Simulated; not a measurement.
## GdZn: projected DOS by orbital

```yaml
crystal:
  lattice:
    - [3.58385, 0.00000, 0.00000]
    - [0.00000, 3.58385, 0.00000]
    - [0.00000, 0.00000, 3.58385]
  atoms:
    - { symbol: Gd, position: [0.00000, 0.00000, 0.00000] }
    - { symbol: Zn, position: [0.50000, 0.50000, 0.50000] }
```

Atom numbers follow the list: Gd1, Zn2.

The cell is the one relaxed in the Materials Project (mp-2497), not relaxed further here; entries there can be hypothetical.

Semilocal functionals without a Hubbard term describe localised f shells poorly; where the shell is localised, the real material differs.

The magnetic state is the one reached from the start moments; no search over orders was made, so it needn't be the ground state.

Spin–orbit coupling is left out, though it moves levels of the heavy atoms by tenths of an eV or more.

Level of theory: DFT, r2SCAN, all-electron LAPW, scalar-relativistic.

The runs use a Γ-centred 11×11×11 k mesh, Fermi–Dirac smearing of 0.03 eV, basis error target 1 meV/atom, spin-polarised from start moments Gd1 7 μB, ending with a cell moment of 7.73 μB.

States per eV for one atom of each kind, in 0.4 eV bins named by their centres, from the Fermi level, projected on a minimal set of Löwdin-orthogonalised atomic shells; orbitals are real harmonics on the Cartesian axes, equal curves share a column, and empty bins are left out, as is all above 4.8 eV, near the top of the computed bands.

Gd1 4f:

```
# E all all_up all_dn fz3_up fz3_dn fxz2_up=fyz2_up fxz2_dn=fyz2_dn fz(x2-y2)_up fz(x2-y2)_dn fxyz_up fxyz_dn fx(x2-3y2)_up=fy(3x2-y2)_up fx(x2-3y2)_dn=fy(3x2-y2)_dn
-7.1 0.05 0.05 0.00 0.01 0.00 0.01 0.00 0.01 0.00 0.01 0.00 0.01 0.00
-5.9 0.05 0.05 0.00 0.02 0.00 0.01 0.00 0.00 0.00 0.00 0.00 0.01 0.00
-5.5 17.12 17.12 0.00 2.43 0.00 2.46 0.00 2.48 0.00 2.40 0.00 2.45 0.00
-5.1 0.17 0.17 0.00 0.03 0.00 0.02 0.00 0.01 0.00 0.05 0.00 0.02 0.00
-4.7 0.04 0.04 0.00 0.01 0.00 0.00 0.00 0.00 0.00 0.01 0.00 0.01 0.00
-4.3 0.03 0.02 0.00 0.01 0.00 0.00 0.00 0.00 0.00 0.01 0.00 0.00 0.00
-3.9 0.01 0.01 0.00 0.00 0.00 0.00 0.00 0.00 0.00 0.01 0.00 0.00 0.00
-1.5 0.01 0.00 0.00 0.00 0.00 0.00 0.00 0.00 0.00 0.00 0.00 0.00 0.00
-1.1 0.02 0.00 0.01 0.00 0.00 0.00 0.00 0.00 0.00 0.00 0.00 0.00 0.00
-0.7 0.03 0.00 0.03 0.00 0.00 0.00 0.01 0.00 0.01 0.00 0.00 0.00 0.00
-0.3 0.04 0.00 0.03 0.00 0.00 0.00 0.01 0.00 0.01 0.00 0.00 0.00 0.00
0.1 0.06 0.00 0.06 0.00 0.00 0.00 0.01 0.00 0.01 0.00 0.00 0.00 0.01
0.5 0.11 0.00 0.11 0.00 0.00 0.00 0.02 0.00 0.03 0.00 0.01 0.00 0.01
0.9 0.17 0.00 0.17 0.00 0.00 0.00 0.03 0.00 0.04 0.00 0.04 0.00 0.02
1.3 0.55 0.00 0.55 0.00 0.03 0.00 0.04 0.00 0.05 0.00 0.32 0.00 0.04
1.7 14.00 0.00 14.00 0.00 2.19 0.00 1.98 0.00 1.85 0.00 1.86 0.00 2.07
2.1 1.62 0.00 1.62 0.00 0.09 0.00 0.31 0.00 0.44 0.00 0.01 0.00 0.22
2.5 0.24 0.00 0.24 0.00 0.04 0.00 0.03 0.00 0.02 0.00 0.04 0.00 0.04
2.9 0.26 0.00 0.26 0.00 0.05 0.00 0.02 0.00 0.01 0.00 0.08 0.00 0.03
3.3 0.14 0.00 0.14 0.00 0.02 0.00 0.01 0.00 0.00 0.00 0.06 0.00 0.01
3.7 0.04 0.00 0.04 0.00 0.01 0.00 0.00 0.00 0.00 0.00 0.02 0.00 0.01
4.1 0.03 0.00 0.03 0.00 0.00 0.00 0.00 0.00 0.00 0.00 0.01 0.00 0.00
4.5 0.03 0.00 0.03 0.00 0.01 0.00 0.00 0.00 0.00 0.00 0.01 0.00 0.00
```

Gd1 5d:

```
# E all all_up all_dn dz2_up=dx2-y2_up dz2_dn=dx2-y2_dn dxz_up=dyz_up=dxy_up dxz_dn=dyz_dn=dxy_dn
-7.5 0.01 0.01 0.00 0.00 0.00 0.00 0.00
-7.1 0.21 0.12 0.09 0.02 0.01 0.03 0.02
-6.3 0.01 0.01 0.00 0.00 0.00 0.00 0.00
-5.9 0.02 0.01 0.00 0.00 0.00 0.00 0.00
-5.5 0.06 0.05 0.01 0.01 0.00 0.01 0.00
-5.1 0.06 0.04 0.02 0.00 0.00 0.01 0.01
-4.7 0.14 0.10 0.04 0.00 0.00 0.03 0.01
-4.3 0.43 0.31 0.12 0.00 0.00 0.10 0.04
-3.9 0.47 0.14 0.33 0.00 0.00 0.05 0.11
-3.5 0.18 0.07 0.10 0.00 0.00 0.02 0.03
-3.1 0.12 0.07 0.05 0.02 0.00 0.01 0.02
-2.7 0.10 0.08 0.02 0.03 0.00 0.01 0.01
-2.3 0.18 0.14 0.04 0.04 0.01 0.02 0.00
-1.9 0.43 0.38 0.05 0.07 0.02 0.08 0.00
-1.5 0.79 0.60 0.19 0.10 0.04 0.14 0.04
-1.1 0.84 0.42 0.42 0.08 0.06 0.08 0.10
-0.7 1.04 0.53 0.51 0.16 0.07 0.07 0.12
-0.3 1.28 0.95 0.34 0.35 0.05 0.09 0.08
0.1 0.76 0.45 0.31 0.16 0.05 0.04 0.07
0.5 0.50 0.12 0.37 0.05 0.09 0.01 0.07
0.9 1.30 0.78 0.52 0.25 0.18 0.09 0.05
1.3 0.85 0.64 0.21 0.14 0.06 0.12 0.03
1.7 1.46 0.71 0.75 0.11 0.29 0.17 0.06
2.1 0.94 0.69 0.25 0.04 0.06 0.20 0.04
2.5 1.25 0.53 0.72 0.05 0.22 0.14 0.09
2.9 1.63 0.79 0.84 0.11 0.17 0.19 0.17
3.3 1.37 0.71 0.66 0.08 0.08 0.18 0.17
3.7 0.80 0.38 0.41 0.02 0.07 0.11 0.09
4.1 0.75 0.35 0.40 0.02 0.07 0.10 0.09
4.5 1.14 0.24 0.91 0.02 0.11 0.07 0.23
```

Zn2 3d:

```
# E all all_up all_dn dz2_up=dx2-y2_up dz2_dn=dx2-y2_dn dxz_up=dyz_up=dxy_up dxz_dn=dyz_dn=dxy_dn
-7.5 0.23 0.23 0.00 0.09 0.00 0.01 0.00
-7.1 24.37 12.02 12.35 2.35 2.46 2.44 2.47
-6.7 0.02 0.02 0.00 0.00 0.00 0.00 0.00
-6.3 0.01 0.01 0.00 0.00 0.00 0.00 0.00
-5.9 0.01 0.00 0.00 0.00 0.00 0.00 0.00
-5.5 0.06 0.06 0.00 0.01 0.00 0.01 0.00
-5.1 0.01 0.01 0.00 0.00 0.00 0.00 0.00
-4.7 0.01 0.01 0.00 0.00 0.00 0.00 0.00
-4.3 0.03 0.03 0.01 0.01 0.00 0.00 0.00
-3.9 0.03 0.01 0.02 0.00 0.01 0.00 0.00
-1.9 0.01 0.01 0.00 0.00 0.00 0.00 0.00
-1.5 0.01 0.01 0.00 0.00 0.00 0.00 0.00
-1.1 0.01 0.01 0.00 0.00 0.00 0.00 0.00
-0.7 0.02 0.01 0.01 0.00 0.00 0.00 0.00
-0.3 0.02 0.01 0.00 0.01 0.00 0.00 0.00
0.1 0.01 0.00 0.00 0.00 0.00 0.00 0.00
0.5 0.01 0.00 0.01 0.00 0.00 0.00 0.00
0.9 0.01 0.01 0.01 0.00 0.00 0.00 0.00
1.3 0.01 0.00 0.00 0.00 0.00 0.00 0.00
1.7 0.01 0.01 0.01 0.00 0.00 0.00 0.00
2.1 0.01 0.00 0.00 0.00 0.00 0.00 0.00
2.5 0.01 0.01 0.00 0.00 0.00 0.00 0.00
2.9 0.01 0.01 0.01 0.00 0.00 0.00 0.00
3.3 0.01 0.01 0.00 0.00 0.00 0.00 0.00
3.7 0.01 0.00 0.00 0.00 0.00 0.00 0.00
4.1 0.01 0.00 0.00 0.00 0.00 0.00 0.00
4.5 0.01 0.00 0.01 0.00 0.00 0.00 0.00
```

Gd1 6s:

```
# E all all_up all_dn
-7.5 0.01 0.01 0.00
-7.1 0.08 0.06 0.02
-6.7 0.06 0.04 0.02
-6.3 0.10 0.06 0.04
-5.9 0.12 0.07 0.05
-5.5 0.13 0.07 0.06
-5.1 0.13 0.07 0.06
-4.7 0.14 0.07 0.07
-4.3 0.11 0.05 0.06
-3.9 0.04 0.01 0.03
-3.5 0.01 0.01 0.00
-3.1 0.03 0.03 0.00
-2.7 0.05 0.05 0.00
-2.3 0.11 0.08 0.03
-1.9 0.18 0.12 0.06
-1.5 0.26 0.18 0.08
-1.1 0.21 0.06 0.15
-0.7 0.21 0.02 0.19
-0.3 0.07 0.00 0.07
0.1 0.02 0.00 0.02
0.5 0.01 0.00 0.01
0.9 0.04 0.03 0.00
1.3 0.14 0.10 0.04
1.7 0.15 0.09 0.06
2.1 0.07 0.07 0.00
2.5 0.09 0.06 0.03
2.9 0.15 0.04 0.11
3.3 0.11 0.03 0.08
3.7 0.05 0.01 0.04
4.1 0.05 0.02 0.03
4.5 0.05 0.03 0.03
```

Zn2 4s:

```
# E all all_up all_dn
-7.5 0.01 0.01 0.00
-7.1 0.06 0.05 0.02
-6.7 0.05 0.04 0.01
-6.3 0.09 0.05 0.03
-5.9 0.13 0.08 0.05
-5.5 0.20 0.12 0.07
-5.1 0.20 0.10 0.10
-4.7 0.34 0.19 0.15
-4.3 0.62 0.36 0.26
-3.9 0.54 0.09 0.44
-3.5 0.12 0.04 0.09
-3.1 0.06 0.03 0.03
-2.7 0.03 0.02 0.01
-2.3 0.03 0.02 0.01
-1.9 0.03 0.02 0.01
-1.5 0.04 0.02 0.01
-1.1 0.04 0.02 0.02
-0.7 0.03 0.01 0.02
-0.3 0.03 0.01 0.02
0.1 0.04 0.02 0.02
0.5 0.04 0.01 0.03
0.9 0.05 0.03 0.02
1.3 0.05 0.03 0.02
1.7 0.06 0.05 0.01
2.1 0.03 0.02 0.01
2.5 0.05 0.03 0.02
2.9 0.08 0.03 0.04
3.3 0.06 0.01 0.04
3.7 0.02 0.01 0.01
4.1 0.07 0.05 0.02
4.5 0.09 0.07 0.01
```

The run behind this (2 atoms in its input) needed 90 s on one thread (processor not recorded). The program was a development build.
